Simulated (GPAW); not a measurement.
Crystal: Hf.

```
Hf
1.0
    -0.05939    2.17922    2.20623
     2.16303   -0.00228    2.14912
     2.25618    2.21527   -0.09543
Hf
1
Direct
  0.00000 0.00000 0.00000
```

The cell isn't the ideal one: cell strained at random at fixed volume.

* Program: GPAW 26.7.0
* Task: relaxation of cell and atoms
* Functional: RPBE
* Dispersion: D3(BJ)+ATM
* Potentials or basis: PAW data sets generated in the run's folder for this functional
* Cutoff: 600 eV
* Basis: pw
* k mesh: 5 × 6 × 5
* Occupations: fermi-dirac, width 0.05 eV
* Spin: collinear spin, random start
* Starting moments: [-0.14] μB
* Hubbard terms: Hf d U = 3 eV

At the start: pressure -8.7 GPa; volume 21.88 Å³/atom.

Question: Where does the relaxation end?

Answer: Over 8 steps the energy falls by 93.3 meV/atom and the volume is 20.34 Å³/atom (-7.0 %); space group I4/mmm (No. 139, to 0.05 Å); moment 0.00 μB per cell.

Step by step:
```csv
step,energy change (eV),largest force (eV/Å),pressure (GPa),volume (Å³)
1,0.0000,0.0000,-8.72,21.88
2,-0.0723,0.0000,-2.59,20.79
3,-0.0895,0.0000,0.34,20.27
4,-0.0917,0.0000,0.60,20.24
5,-0.0925,0.0000,0.24,20.30
6,-0.0930,0.0000,-0.19,20.37
7,-0.0932,0.0000,-0.21,20.37
8,-0.0933,0.0000,-0.07,20.34
```

Final structure:
```cif
data_structure
_symmetry_space_group_name_H-M 'P 1'
_symmetry_Int_Tables_number 1
_cell_length_a 3.0680
_cell_length_b 3.0465
_cell_length_c 3.0680
_cell_angle_alpha 60.547
_cell_angle_beta 59.397
_cell_angle_gamma 60.533
_cell_volume 20.34
loop_
_atom_site_label
_atom_site_type_symbol
_atom_site_fract_x
_atom_site_fract_y
_atom_site_fract_z
_atom_site_occupancy
Hf1 Hf 0.00000 0.00000 0.00000 1
```

Caveat: the k mesh is coarse (spacing up to 0.48 Å⁻¹), so the values aren't converged; each step starts from the last one's moments, so a moment once lost doesn't come back; the real-space grid changes only in steps as the cell moves; pairwise dispersion overbinds metals, which lowers pressure and volume; the U is typed as a test and isn't derived for this compound.

Run time: the GPAW run behind this took 3 min of wall time on one thread of Arm Neoverse V2. The host was shared with other jobs, which can slow a run.
